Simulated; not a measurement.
# LiGa: frozen-core PAW against all-electron methods

```
CELL_PARAMETERS angstrom
0.00000 3.08450 3.08450
3.08450 0.00000 3.08450
3.08450 3.08450 0.00000
ATOMIC_POSITIONS crystal
Li 0.00000 0.00000 0.00000
Li 0.25000 0.25000 0.25000
Ga 0.50000 0.50000 0.50000
Ga 0.75000 0.75000 0.75000
```

Atom numbers follow the list: Li1, Li2, Ga3, Ga4.

The cell is COD entry 1540165, as deposited and not checked against the literature; nothing was relaxed.

All numbers are computed: DFT, PBE, PAW with the program's default frozen-core files, scalar-relativistic; DFT, PBE, all-electron LAPW, scalar-relativistic.

For PAW: a Γ-centred 12×12×12 k mesh, Fermi–Dirac smearing of 0.05 eV, cutoff 420 eV, no spin polarisation. LAPW targets a basis error of 0.5 meV/atom. The runs share mesh, smearing and spin set-up. Plane-wave (PAW) pressures include the program's estimate of the Pulay term.

Stress and pressure are positive in compression.

Levels count from the Fermi level.

| quantity | PAW | LAPW |
| --- | --- | --- |
| pressure (GPa) | 1.91 | 1.92 |
| highest filled level at X (eV) | -0.034 | -0.034 |
| highest filled level at W (eV) | -3.881 | -3.881 |
| lowest empty level at W (eV) | 2.107 | 2.107 |
| highest filled level at U (eV) | -2.847 | -2.847 |
| lowest empty level at U (eV) | 0.075 | 0.075 |

Of two timed runs behind this (inputs of 4 atoms), the shorter needed 41 s of wall time and the longer 55 s, on one thread of Arm Neoverse V1. Launch command: `dft run input.yaml --threads 1 --pin off --max-ram 4096MiB --backend cpu --events-out ev --progress --plain --runs-dir out`. The hosts were shared, and the program was a development build.
